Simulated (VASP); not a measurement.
The system is Ti2Bi2O7.

```
Ti Bi O
1.0
     0.00000    5.20655    5.20655
     5.20655    0.00000    5.20655
     5.20655    5.20655    0.00000
Ti Bi O
4 4 14
Direct
  0.12500 0.62500 0.62500
  0.62500 0.62500 0.12500
  0.62500 0.62500 0.62500
  0.62500 0.12500 0.62500
  0.12500 0.12500 0.12500
  0.62500 0.12500 0.12500
  0.12500 0.62500 0.12500
  0.12500 0.12500 0.62500
  0.69882 0.30118 0.30118
  0.30118 0.69882 0.30118
  0.00000 0.00000 0.00000
  0.55118 0.94882 0.94882
  0.30118 0.30118 0.69882
  0.30118 0.69882 0.69882
  0.69882 0.30118 0.69882
  0.94882 0.55118 0.94882
  0.94882 0.55118 0.55118
  0.69882 0.69882 0.30118
  0.55118 0.94882 0.55118
  0.55118 0.55118 0.94882
  0.94882 0.94882 0.55118
  0.25000 0.25000 0.25000
```

The cell comes from a database or a generator and needn't be the stable form of this composition.

```yaml
Program: VASP 6.6.1
Task: relaxation of cell and atoms
Functional: LDA
Potentials_or_basis: VASP PAW LDA potentials, release 64 (Ti_sv, Bi_d, O)
Cutoff: 600 eV
k_mesh: 6 × 6 × 6
Occupations: gaussian, width 0.03 eV
Spin: no spin polarisation
```

At the start: pressure -10.5 GPa; volume 12.83 Å³/atom.

Problem. How do energy, volume and symmetry change on relaxing?

Solution. Over 6 steps the energy falls by 25.1 meV/atom and the volume is 12.10 Å³/atom (-5.7 %); space group Fd-3m (No. 227, to 0.05 Å).

Step by step:
| step | energy change (eV) | largest force (eV/Å) | pressure (GPa) | volume (Å³) |
| --- | --- | --- | --- | --- |
| 1 | 0.0000 | 0.1521 | -10.53 | 282.28 |
| 2 | 0.2812 | 0.4366 | 16.06 | 249.22 |
| 3 | -0.5474 | 0.0841 | -0.22 | 266.77 |
| 4 | -0.5475 | 0.0896 | 0.00 | 266.46 |
| 5 | -0.5505 | 0.0438 | 0.01 | 266.30 |
| 6 | -0.5514 | 0.0050 | 0.03 | 266.13 |

Final structure:
```
Ti Bi O
1.0
     0.00000    5.10532    5.10532
     5.10532    0.00000    5.10532
     5.10532    5.10532    0.00000
Ti Bi O
4 4 14
Direct
  0.12500 0.62500 0.62500
  0.62500 0.62500 0.12500
  0.62500 0.62500 0.62500
  0.62500 0.12500 0.62500
  0.12500 0.12500 0.12500
  0.62500 0.12500 0.12500
  0.12500 0.62500 0.12500
  0.12500 0.12500 0.62500
  0.69928 0.30072 0.30072
  0.30072 0.69928 0.30072
  0.00000 0.00000 0.00000
  0.55072 0.94928 0.94928
  0.30072 0.30072 0.69928
  0.30072 0.69928 0.69928
  0.69928 0.30072 0.69928
  0.94928 0.55072 0.94928
  0.94928 0.55072 0.55072
  0.69928 0.69928 0.30072
  0.55072 0.94928 0.55072
  0.55072 0.55072 0.94928
  0.94928 0.94928 0.55072
  0.25000 0.25000 0.25000
```

Timing: the LDA cell relaxation behind this (22 atoms in its input) took 29 min on 4 MPI ranks of AMD EPYC 7R13 (Zen 3). The command was `mpirun -np 4 vasp_std > vasp.out`. The host was shared with other jobs, which can slow a run.
